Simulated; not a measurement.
**CdS with arsenic replacing S: Gradients around a point defect**

Defect: arsenic replacing S, cell charge -1, 32 atoms; a supercell of CdS (wurtzite type, P6_3mc) built from a COD entry, with all atoms left at the host's positions.

Space group P3m1 (No. 156); a = 8.3000, c = 13.4740 Å, γ = 120.00°.

```
site  Wyckoff  site symmetry       x       y       z
 Cd1       1a            3m.  0.0000  0.0000  0.0000
 Cd2       1a            3m.  0.0000  0.0000  0.5000
 Cd3       3d            .m.  0.0000  0.5000  0.0000
 Cd4       3d            .m.  0.0000  0.5000  0.5000
 Cd9       3d            .m.  0.1667  0.8333  0.2500
Cd10       3d            .m.  0.1667  0.8333  0.7500
Cd15       1c            3m.  0.6667  0.3333  0.2500
Cd16       1c            3m.  0.6667  0.3333  0.7500
  As       1a            3m.  0.0000  0.0000  0.1875
 S18       1a            3m.  0.0000  0.0000  0.6875
 S19       3d            .m.  0.0000  0.5000  0.1875
 S20       3d            .m.  0.0000  0.5000  0.6875
 S25       3d            .m.  0.1667  0.8333  0.4375
 S26       3d            .m.  0.1667  0.8333  0.9375
 S31       1c            3m.  0.6667  0.3333  0.4375
 S32       1c            3m.  0.6667  0.3333  0.9375
```

One atom of each set is listed.

All values are calculated (DFT, PBE, plane waves and PAW, scalar-relativistic, 420 eV cutoff, Γ-centred 3×3×2 k-points, Fermi–Dirac smearing 0.01 eV, cell charge -1), not measured.

V_zz is the principal component of the electric field gradient with the largest magnitude, η = (V_xx − V_yy)/V_zz and C_Q = eQV_zz/h.

Moments used: Q(75As) = 311.0 mb; Q(33S) = -69.40 mb. A dash for C_Q marks nuclei without such a moment.

The last gradient column comes from a run on the pure host: its own cell of 4 atoms at the same lattice, PBE, 9×9×5 k-points, atoms as given. Small differences can come from the two k-meshes.

**Question.** List the sites by distance from the defect with their parameters.

**Answer.** The run is not spin-polarised.

```json
{"site": "As", "atoms alike": "1", "distance (Å)": "0.00", "to the next image (Å)": "8.30", "V_zz (10²¹ V/m²)": "2.35", "η": "0.00", "C_Q (MHz)": "17.7", "V_zz (η) in the pure host": "S 0.11 (0.00)"}
{"site": "Cd1", "atoms alike": "1", "distance (Å)": "2.53", "to the next image (Å)": "8.68", "V_zz (10²¹ V/m²)": "-7.24", "η": "0.00", "C_Q (MHz)": "–", "V_zz (η) in the pure host": "-0.38 (0.00)"}
{"site": "Cd9", "atoms alike": "3", "distance (Å)": "2.54", "to the next image (Å)": "6.39", "V_zz (10²¹ V/m²)": "-6.58", "η": "0.22", "C_Q (MHz)": "–", "V_zz (η) in the pure host": "-0.38 (0.00)"}
{"site": "S25", "atoms alike": "3", "distance (Å)": "4.13", "to the next image (Å)": "7.18", "V_zz (10²¹ V/m²)": "-1.49", "η": "0.14", "C_Q (MHz)": "2.51", "V_zz (η) in the pure host": "0.11 (0.00)"}
{"site": "S26", "atoms alike": "3", "distance (Å)": "4.13", "to the next image (Å)": "7.18", "V_zz (10²¹ V/m²)": "-1.43", "η": "0.38", "C_Q (MHz)": "2.41", "V_zz (η) in the pure host": "0.11 (0.00)"}
{"site": "S19", "atoms alike": "3", "distance (Å)": "4.15", "to the next image (Å)": "4.15", "V_zz (10²¹ V/m²)": "-2.92", "η": "0.40", "C_Q (MHz)": "4.90", "V_zz (η) in the pure host": "0.11 (0.00)"}
{"site": "Cd2", "atoms alike": "1", "distance (Å)": "4.21", "to the next image (Å)": "9.26", "V_zz (10²¹ V/m²)": "0.16", "η": "0.00", "C_Q (MHz)": "–", "V_zz (η) in the pure host": "-0.38 (0.00)"}
{"site": "Cd3", "atoms alike": "3", "distance (Å)": "4.86", "to the next image (Å)": "4.86", "V_zz (10²¹ V/m²)": "-1.27", "η": "0.38", "C_Q (MHz)": "–", "V_zz (η) in the pure host": "-0.38 (0.00)"}
{"site": "Cd15", "atoms alike": "1", "distance (Å)": "4.87", "to the next image (Å)": "4.87", "V_zz (10²¹ V/m²)": "0.91", "η": "0.00", "C_Q (MHz)": "–", "V_zz (η) in the pure host": "-0.38 (0.00)"}
{"site": "Cd16", "atoms alike": "1", "distance (Å)": "7.60", "to the next image (Å)": "7.60", "V_zz (10²¹ V/m²)": "-0.78", "η": "0.00", "C_Q (MHz)": "–", "V_zz (η) in the pure host": "-0.38 (0.00)"}
{"site": "S20", "atoms alike": "3", "distance (Å)": "7.91", "to the next image (Å)": "7.91", "V_zz (10²¹ V/m²)": "-0.35", "η": "0.41", "C_Q (MHz)": "0.585", "V_zz (η) in the pure host": "0.11 (0.00)"}
```

The nearest sites are listed, then the nearest (where missing) and the farthest of each element: 11 of 16 sites, with |V_zz| up to 1.47 on the others.

Against the pure host, among the host's own atoms, the gradient tensor moves most on Cd1 at 2.53 Å, by 6.86 along its most changed direction (V_zz from -0.38 to -7.24); on S20, the farthest listed (7.91 Å), it moves by 0.46. On Cd9, S26 and S19 the largest value lies along another axis than in the host, so the two V_zz can't be compared directly. On S25, Cd2, Cd15 and S20 the defect's part outweighs the host's, and V_zz turns sign along the same axis.

The impurity has 4 Cd at 2.53–2.54 Å.

The defect repeats with the cell of 32 atoms, so it feels its images. S19, Cd3, Cd15, Cd16 and S20 lie about as near to a second image as to the first, so V_zz and η there (zeros too) aren't those beside a lone defect. The gap on the mesh is only 0.16 eV, so the electronic state itself may be unsound. A uniform background compensates the cell's charge. Without spin–orbit coupling (the program notes it for Cd) the gradients can shift by some per cent, and by up to a factor of two as the program warns. With a gap of 0.2 eV on this mesh, small gradients can still move by 0.1 × 10²¹ V/m² or more as the k-mesh gets denser. The neighbours have not yet relaxed around the defect (largest force 0.45 eV/Å), and relaxing can change the values around it severalfold.

Cost: of two timed runs behind this (inputs of 4 to 32 atoms), the shorter needed 26 s of wall time and the longer 68 s, on 1 to 4 threads of Arm Neoverse N1 or Arm Neoverse V1. Launch command of the longer: `dft run input.yaml --threads 4 --pin off --max-ram 8192MiB --backend cpu --events-out ev --progress --plain --runs-dir out`. The machines were shared, and the program was a development build.
